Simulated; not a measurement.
**GdRh: energy and pressure over a range of volumes**

An exercise on one series of results from a longer session: the logs are not shown, and one member is left open.

Computed with an electronic-structure code (DFT PBEsol, scalar-relativistic, unless a step's input says otherwise).

## The system as given

The structure is cubic, space group Pm-3m (No. 221). Conventional cell: a = 3.448 Å, b = 3.448 Å, c = 3.448 Å, α = 90.00°, β = 90.00°, γ = 90.00°. Gd (site symmetry m-3m) has 8 Rh at 2.99 Å as nearest neighbours. Rh (site symmetry m-3m) is surrounded by 8 Gd at 2.99 Å.

As a file:

```
CELL_PARAMETERS angstrom
3.44795 0.00000 0.00000
0.00000 3.44795 0.00000
0.00000 0.00000 3.44795
ATOMIC_POSITIONS crystal
Gd 0.00000 0.00000 0.00000
Rh 0.50000 0.50000 0.50000
```

The cell is one relaxed in the Materials Project, used as it stands.

Atoms are numbered in the order of the input: Gd1, Rh2.

Set-up of the first run:

Input file input.yaml:

```yaml
crystal:
  lattice:
    - [3.3895016498, 0.0, 0.0]
    - [0.0, 3.3895016498, 0.0]
    - [0.0, 0.0, 3.3895016498]
  atoms:
    - { symbol: Gd, position: [0.0, 0.0, 0.0], spin: 7.0 }
    - { symbol: Rh, position: [0.5, 0.5, 0.5] }
magnetization:
  spin_polarized: true
kpoints:
  mp_grid: { grid: [10, 10, 10] }
scf:
  occupations: { method: fermi_dirac, width: 0.03 }
hamiltonian:
  xc: pbesol
  pseudopotentials: { kind: all_electron, lapw: { basis_error: 0.0005 } }
output:
  forces: true
  stress: true
  eigenvalues: true
```

Among the steps run: Volume × 0.95, LAPW; Volume × 0.95, PAW; Volume × 0.95, crystal datasets; Volume × 0.975, LAPW; Volume × 0.975, PAW; Volume × 1.025, LAPW; Volume × 1.025, PAW; Volume × 1.05, LAPW; Volume × 1.05, PAW; Volume × 1.05, crystal datasets.

One table of the session follows, with a row left open; its other results are not shown here.

```
          method  volume (Å³/atom)  pressure (GPa)  moment Gd1 (μB)  moment Rh2 (μB)
            LAPW            19.471            1.64             7.01            -0.10
            LAPW            19.983           -1.40             7.01            -0.10
            LAPW            20.495           -4.03             7.02            -0.11
            LAPW            21.008           -6.33             7.02            -0.12
            LAPW            21.520               ?                ?                ?
             PAW            19.471            1.63             6.95            -0.10
             PAW            19.983           -1.40             6.96            -0.11
             PAW            20.495           -4.03             6.96            -0.12
             PAW            21.008           -6.32             6.97            -0.12
             PAW            21.520           -8.33             6.98            -0.13
crystal datasets            19.471            1.64             6.95            -0.10
crystal datasets            20.495           -4.03             6.96            -0.12
crystal datasets            21.520           -8.33             6.97            -0.14
```

**Question.** Estimate the row for LAPW, 21.520.

As computed: pressure (GPa): -8.33; moment Gd1 (μB): 7.03; moment Rh2 (μB): -0.13.

To keep in mind: No U acts on the open f shell, so these are results of the method and may differ from the real material's. Other magnetic orders may lie lower; this is the state that the run reached. Warnings in the runs' records: gradients without spin orbit, crystal datasets made.

Cost: 13 timed runs behind this (inputs of 2 atoms) needed 12 to 81 s of wall time each (median 33 s), on one thread (processor not recorded). The program was a development build.
